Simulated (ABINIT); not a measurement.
Runs of ABINIT 10.8.3 (patched build) on MnO. The structure is cubic, space group Fm-3m (No. 225). The conventional cell has a = 4.448 Å, b = 4.448 Å, c = 4.448 Å, α = 90.00°, β = 90.00°, γ = 90.00°. Mn (site symmetry m-3m) has 6 O at 2.22 Å as nearest neighbours. O (site symmetry m-3m) has 6 Mn at 2.22 Å as nearest neighbours. The cell is a database's computed one.

```csv
task,level,potentials or basis,U,cell,k mesh,cutoff (eV),bands in the sums,broadening (eV),scissor shift (eV),tensor components,double counting (usepawu),mesh quality,gap on the mesh (eV),pressure (GPa),moment (μB),relaxed volume (Å³/atom)
optical spectrum,PBEsol,PseudoDojo NC SR PBEsol v0.4.1 standard,-,as given,"6 × 6 × 6, with 4 shifts",1143,16,0.05,0,[11],-,not flagged,-,(b),4.81,-
optical spectrum,LDA,PseudoDojo NC SR LDA v0.4.1 standard,-,as given,"6 × 6 × 6, with 4 shifts",1252,16,0.2,0,[11],-,not flagged,-,-17.2,4.59,-
single point,PBE+U,JTH PAW PBE v2.0,"Mn d U = 6.2 eV, J = 0.7 eV",as given,8 × 8 × 8,707,-,-,-,-,4,not flagged,(a),6.8,5.00,-
Hund's J by linear response,LDA+U,JTH PAW LDA v2.0,Mn d U = 4 eV,as given,5 × 5 × 5,707,-,-,-,-,1,coarse,0.25,(c),5.00,-
single point,PBEsol,PseudoDojo NC SR PBEsol v0.4.1 standard,-,as given,8 × 8 × 8,1143,-,-,-,-,-,not flagged,none,-8.4,4.81,-
relaxation of cell and atoms,LDA,PseudoDojo NC SR LDA v0.4.1 standard,-,relaxed,8 × 8 × 8,1306,-,-,-,-,-,not flagged,none,0.0,3.99,9.31
relaxation of cell and atoms,LDA,JTH PAW LDA v2.0,-,relaxed,8 × 8 × 8,707,-,-,-,-,-,not flagged,none,0.0,3.93,(d)
single point,LDA,PseudoDojo NC SR LDA v0.4.1 standard,-,as given,8 × 8 × 8,1252,-,-,-,-,-,not flagged,none,-16.2,4.65,-
```

Alike in all rows: spin collinear, ferromagnetic start; smearing fermi-dirac 0.05 eV.

Task: Fill in the values left out.

Result: (a) 0.71; (b) -8.2; (c) -5.3; (d) 9.33.

Caveats: some runs use coarse meshes; a cell with one magnetic atom can't hold antiferromagnetic order, which such compounds often take; semilocal functionals often make such compounds metallic where correlation or magnetic order opens a gap, which also shifts bond lengths (some runs); the intraband (Drude) term is left out (some runs); spectra need much finer meshes, so this one isn't converged (some runs); so large a pressure means that the cell lies far from this level's equilibrium, or that cutoff or potentials fall short (some runs); the volume moved by over 15 % (some runs); the shifted atom has its images in every cell, so this scalar value isn't converged in cell size and belongs to these projectors alone (some runs).

A k mesh can miss the band edges.

A gap of «none» marks a metal or a gap under the smearing width.

Not every run made on this cell is shown here.

Cost: 8 timed runs behind this (inputs of 2 atoms) took 15 s to 6.2 min of wall time each (median 2.9 min), on 1 to 4 threads or MPI ranks of various Arm Neoverse and Intel Xeon processors. For example: PBE+U single point, 15 s on 4 MPI ranks; PBEsol single point, 1.8 min on one thread; LDA cell relaxation (2 runs), 55 s to 3.2 min each on 4 MPI ranks; LDA single point, 2.5 min on one thread. The times give a sense of scale, and aren't a controlled comparison. The hosts were shared, so the times are rough.
